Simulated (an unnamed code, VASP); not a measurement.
## CsH in VASP and in the unnamed code

The input INCAR:

```
SYSTEM = CsH
  PREC = Accurate
  ENCUT = 520
  EDIFF = 1E-7
  ISMEAR = -1
  SIGMA = 0.05
  LREAL = .FALSE.
  LASPH = .TRUE.
  NELM = 60
  ALGO = Normal
  ISIF = 2
  LWAVE = .FALSE.
  LCHARG = .FALSE.
  GGA = PE
  NBANDS = 12
```

File KPOINTS:

```
regular mesh
0
G
  7 7 7
  0 0 0
```

File POSCAR:

```
CsH
1.0
    0.0000000000      3.1880000000      3.1880000000
    3.1880000000      0.0000000000      3.1880000000
    3.1880000000      3.1880000000      0.0000000000
Cs H
1 1
Direct
    0.0000000000      0.0000000000      0.0000000000
    0.5000000000      0.5000000000      0.5000000000
```

The input input.yaml:

```yaml
crystal:
  lattice:
    - [0.0, 3.188, 3.188]
    - [3.188, 0.0, 3.188]
    - [3.188, 3.188, 0.0]
  atoms:
    - { symbol: Cs, position: [0.0, 0.0, 0.0] }
    - { symbol: H, position: [0.5, 0.5, 0.5] }
hamiltonian:
  xc: pbe
  pseudopotentials: { kind: paw }
kpoints:
  mp_grid: { grid: [7, 7, 7] }
scf:
  occupations: { method: fermi_dirac, width: 0.05 }
output:
  forces: true
  stress: true
  eigenvalues: true
  write_density: true
  write_potential: true
  elf: true
  volumetric_format: npy
```

Alike in both runs: task single point; functional PBE; k mesh 7 × 7 × 7; occupations fermi-dirac, width 0.05 eV; no spin polarisation.

|  | VASP | unnamed code |
| --- | --- | --- |
| version | VASP 6.6.1 | unnamed code |
| potentials or method | VASP PAW PBE potentials, release 64 (Cs_sv, H) | unnamed-code PAW |
| plane-wave cutoff (eV) | 520 | 420 |
| valence electrons in the cell | 10 | 10 |

```csv
,VASP,unnamed code,unnamed code less VASP
gap on the k mesh at the Fermi level (eV),2.56,2.57,+0.012
least direct gap on the mesh (eV),2.56,2.57,+0.012
pressure (GPa),0.3,0.3,-0.02
```

Caveats: spin-orbit coupling is left out, which moves the levels of the heavy elements; an odd mesh through Γ misses points on the zone boundary, where band edges often lie (VASP); odd divisions of the mesh miss points on the zone boundary, where band edges often lie, so the gap on the mesh can be too wide (unnamed code).

Run times:

- unnamed code: 0.76 s of wall time on 2 threads of an Arm Neoverse V1, started by `dft run input.yaml --threads 2 --pin off --max-ram 5120MiB --backend cpu --events-out ev --progress --plain --runs-dir out`.

Each time is that of a single run on a host shared with other jobs, which can slow it. A time includes anything else that the run computed. The unnamed code was a development build. These times show the scale of the cost.
